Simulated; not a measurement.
# In: the effect of functional

Crystal: In.

```
In
1.0
     3.26739    0.00000    0.00000
    -1.63370    2.82965    0.00000
     0.00000    0.00000    5.39668
In
2
Direct
  0.66667 0.33333 0.75000
  0.33333 0.66667 0.25000
```

This isn't the form of In at room conditions, which is tetragonal.

The cell isn't the ideal one: volume scaled by 0.94.

Alike in all runs:

| Item | Value |
| --- | --- |
| Program | unnamed code |
| Task | single point |
| Potentials or basis | all-electron LAPW, scalar-relativistic |
| Cutoff | 177 eV (chosen from the basis error) |
| Basis error allowed | 0.001 eV/atom |
| k mesh | 9 × 9 × 5 |
| Occupations | fermi-dirac, width 0.05 eV |
| Spin | no spin polarisation |

Task: One run gave: pressure 1.3 GPa. Which functional did it use?
A. r2SCAN
B. LDA
C. PBEsol

Result: C.

```tsv
functional	pressure (GPa)
LDA	-0.5
PBEsol	1.3
r2SCAN	2.7
```

Runs at the PBE level aren't shown here.

Wall time of the runs with 2 atoms in the input: LDA single point, 7.2 s; PBEsol single point, 7.5 s; r2SCAN single point, 11 s. They ran on one thread of Intel Xeon at 2.7 GHz. This isn't a like-for-like benchmark. The hosts were shared with other jobs. The program was a development build.
